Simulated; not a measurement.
# Turning moments in VIr

We look at VIr: the coordinates of a database entry, unrelaxed (space group Cmmm), with 4 atoms per cell. Forces or pressure are large there, so the entry is far from the computed equilibrium and may be faulty or of a sample under other conditions. Source: COD entry 2310206; the sample's temperature and pressure aren't taken into account, and it need not be the stable phase.

```xyz
4
Lattice="2.8955 -3.3780 0.0000 2.8955 3.3780 0.0000 0.0000 0.0000 2.7960" Properties=species:S:1:pos:R:3 pbc="T T T"
Ir    2.8955   -1.8917    1.3980
Ir    2.8955    1.8917    1.3980
V     1.6215    0.0000    0.0000
V     4.1695    0.0000    0.0000
```

Site labels below count the atoms in this order, from 1.

Theory: DFT, PBE, PAW, plane waves, scalar-relativistic (development build ahead of 0.2.0).

```yaml
plane_wave_cutoff: 420 eV
k_point_mesh: 4×4×7 (Γ-centred)
occupations: Fermi–Dirac smearing, 0.1 eV
valence_electrons: 60
```

Moments by site are taken inside atomic spheres; the rest lies between them.

A small moment in a metal is sensitive to the mesh and the smearing.

The mesh is too coarse to rank close states of a metal with certainty: differences of some tens of meV/atom may change, at times in sign.

Spins are non-collinear (multicollinear form of the functional); moments are vectors (x, y, z) in μB. Without spin–orbit coupling a common rotation of all moments costs nothing, so only their relative directions matter.

A converged state need not be the lowest one of the cell; “lowest” counts the 12 runs made.

Command:
```sh
dft run input.yaml --threads 4 --pin off --max-ram 9216MiB --backend cpu --events-out ev --progress --plain --runs-dir out
```

Machine: 4 threads of Arm Neoverse V1 (shared host).

A converged run took 22 to 90 s.

(1) Start Ir1 (0.00, 0.00, 1.00), Ir2 (0.00, 0.00, -1.00), V3 (0.00, 0.00, 2.00), V4 (0.00, 0.00, -2.00); opposed moments +-+- along z. What happens?

(2) Start Ir1 (-0.37, 0.92, 0.10), Ir2 (-0.04, 0.63, 0.78), V3 (-0.86, 1.66, 0.73), V4 (-0.38, -1.44, 1.33); moments in random directions, preconditioner LDOS. What happens?

Results:

(1) It converges in 19 iterations: no moments; the program warns that the starting moments weren't kept; 0.5 meV/atom above the lowest of 12 converged runs.

(2) It converges in 23 iterations: sizes V3 0.19, V4 0.19 μB (all parallel), net moment 0.43 μB, no gap; the program warns that the starting moments weren't kept; none of the 12 converged runs lies measurably lower.
